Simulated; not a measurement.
# Structures of InSb: which is lowest?

Plane-wave DFT with scalar-relativistic PAW potentials, cutoff 420 eV, Γ-centred meshes chosen by cell and gap, Gaussian smearing with energies taken to zero width. Every cell was relaxed (cell and atoms) in a run of its own, within the symmetry of its start. Functional: PBEsol.

Relaxed structures (starts from databases or built by putting these elements on another compound's sites):
A. Pm-3m, 2 atoms in the computed cell, a = 3.729 Å; sites (symmetry × multiplicity) Sb m-3m × 1, In m-3m × 1; start: built
B. I-4m2, 2 atoms in the computed cell, a = 5.805 Å, c = 3.170 Å; sites (symmetry × multiplicity) In -4m2 × 2, Sb -4m2 × 2; start: database
C. Fm-3m, 2 atoms in the computed cell, a = 6.040 Å; sites (symmetry × multiplicity) In m-3m × 4, Sb m-3m × 4; start: built
D. Cmcm, 4 atoms in the computed cell, a = 6.010 Å, b = 6.347 Å, c = 5.606 Å; sites (symmetry × multiplicity) In m2m × 4, Sb m2m × 4; start: database
E. Pmmn, 4 atoms in the computed cell, a = 5.777 Å, b = 5.824 Å, c = 3.183 Å; sites (symmetry × multiplicity) In mm2 × 2, Sb mm2 × 2; start: database
F. F-43m, 2 atoms in the computed cell, a = 6.519 Å; sites (symmetry × multiplicity) In -43m × 4, Sb -43m × 4; start: database
G. P6_3mc, 4 atoms in the computed cell, a = 4.597 Å, c = 7.567 Å; sites (symmetry × multiplicity) In 3m. × 2, Sb 3m. × 2; start: database

Task: Rank them by energy. Could pressure change the order?

Result:
```tsv
structure	group	E − E(lowest) (meV/atom)	V (Å³/atom)	gap on mesh (eV)
F	F-43m	0.0	34.63	0.00
G	P6_3mc	10.1	34.62	0.00
B	I-4m2	63	26.71	0.00
D	Cmcm	69	26.73	0.00
E	Pmmn	71	26.77	0.00
C	Fm-3m	83	27.54	0.00
A	Pm-3m	157	25.93	0.00
```

F is lowest, 10 meV/atom under G. B is denser by 7.92 Å³/atom, so pressure favours it: ΔE/ΔV, with ΔE in eV and 1 eV/Å³ = 160.2 GPa, gives about 1.3 GPa for equal enthalpy if both cells were rigid, a rough figure since the two compress differently. Other structures may lie lower than all of these, and vibrations aren't counted.

Spin-orbit coupling is left out, which matters for the bands of heavy elements.

Cost: 7 timed runs behind this (PBEsol cell relaxation; inputs of 2 to 4 atoms) took 7.8 s to 8.7 min of wall time each (median 60 s), on 1 to 4 threads of various AMD EPYC, Arm Neoverse and Intel Xeon processors (where recorded). Launch command of the longest: `dft run input.yaml --threads 1 --pin off --max-ram 2560MiB --backend cpu --events-out ev --progress --plain --runs-dir out`. Some hosts were shared, and the program was a development build.
